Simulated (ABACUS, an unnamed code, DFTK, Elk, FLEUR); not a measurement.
# Equation of state of LiH under PBE

```yaml
crystal:
  lattice:
    - [0.00000, 2.03675, 2.03675]
    - [2.03675, 0.00000, 2.03675]
    - [2.03675, 2.03675, 0.00000]
  atoms:
    - { symbol: Li, position: [0.00000, 0.00000, 0.00000] }
    - { symbol: H, position: [0.50000, 0.50000, 0.50000] }
```

The cell was scaled at fixed shape and fractions and run with the unnamed code, unnamed-code PAW (earlier soft set), cutoff 420 eV; PBE, k mesh 11 × 11 × 11 on the cell of 2 atoms, fermi-dirac occupations of 0.05 eV, no spin polarisation, no spin-orbit coupling. Energies are those that the program minimises, any entropy of the smearing included.

| V (Å³/atom) | energy over the lowest row (meV/atom) |
| --- | --- |
| 7.9422 | 0.090 |
| 8.1112 | 0.000 |
| 8.2802 | 0.683 |
| 8.4492 | 2.085 |
| 8.6181 | 4.128 |
| 8.7871 | ? |
| 8.9561 | 9.946 |

Fit the third-order Birch-Murnaghan form, give V0, B0 and B′, and predict the energy left open.

With y = (V0/V)^(2/3), E = E0 + (9 V0 B0/16) [(y - 1)³ B′ + (y - 1)² (6 - 4y)]. Least squares through the rows shown give V0 = 8.0452 Å³/atom, E0 = -0.062 meV, B0 = 36.41 GPa (1 eV/Å³ = 160.218 GPa) and B′ = 3.37, with a largest miss of 0.003 meV. At V = 8.7871 the form with these constants gives 6.767 meV; the run gave 6.769 meV an atom. Other set-ups at this level, from all their volumes (Å³/atom, GPa): ABACUS, PseudoDojo NC SR 0.4.1 PBE standard, plane waves: V0 8.042, B0 36.3; DFTK, PseudoDojo SR PBE 0.4.1 standard (PBE): V0 8.044, B0 36.28; Elk, all-electron APW+lo, large basis: V0 8.039, B0 36.08; FLEUR, all-electron, FLAPW: V0 8.036, B0 35.88. Measured volume: 8.508 Å³/atom (a printed reference work), so the fit lies -5.4 % from it. The runs are for a static lattice.

Wall time with 2 atoms in the input: PBE equation of state in the unnamed code, 3.7 s on one thread. Time covers all that its run computed. The hosts were shared, and the unnamed code was a development build.
